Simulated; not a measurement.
**Sr-87 nuclear quadrupole resonance in SrLiAlF₆**

Cell: a Materials Project structure (computed, not necessarily an observed phase), atoms as given.

```xyz
18
Lattice="5.0404 0.0000 0.0000 -2.5202 4.3651 0.0000 0.0000 0.0000 10.2466" Properties=species:S:1:pos:R:3 pbc="T T T"
Li    0.0000    2.9101    2.5617
Li    2.5202    1.4550    7.6850
Sr    0.0000    0.0000    0.0000
Sr    0.0000    0.0000    5.1233
Al    2.5202    1.4550    2.5617
Al    0.0000    2.9101    7.6850
F     1.8755    0.1219    1.5263
F     1.4768    2.8018    6.6496
F    -0.6447    4.2431    6.6496
F    -0.8322    1.6852    6.6496
F     3.3523    2.6799    3.5970
F     3.9970    1.5633    1.5263
F     1.6880    2.6799    1.5263
F     3.1649    0.1219    3.5970
F    -1.4768    2.8018    8.7203
F     1.0434    1.5633    3.5970
F     0.6447    4.2431    8.7203
F     0.8322    1.6852    8.7203
```

Atom numbers follow the list; atoms alike are taken as one site, whose name carries the number of the first.

All values are calculated (DFT, r2SCAN, plane waves and PAW, scalar-relativistic, 500 eV cutoff, Γ-centred 5×5×3 k-points, Fermi–Dirac smearing 0.02 eV), not measured.

Sr-87: I = 9/2, Q = 305.0 mb (year-2017 value). Static lattice, zero field.

(1) At which frequencies do the Sr-87 NQR lines lie?

Results:

(1) For I = 9/2 and η = 0 the lines are |C_Q|/24 times 1, 2, 3 and 4; η shifts the lowest up most.

```
site  atoms  V_zz (10²¹ V/m²)  C_Q (MHz)     η  line frequencies (MHz)
  Sr   3, 4             -4.38      -32.3  0.00  1.35, 2.69, 4.04, 5.39
```

An axis of threefold or higher order runs through Sr, so V_zz lies along it and η is zero.

Without spin–orbit coupling (the program notes it for Sr) the gradients can shift by some per cent, and by up to a factor of two, as the program warns.

The run took 34 s of wall time (34 s of CPU time) and 1 GiB at its peak, on 1 thread of Arm Neoverse V2 (aarch64; 8 cores open to the job, memory cap 2.5 GiB, no GPU), a shared host with a load of 0.4 a core.
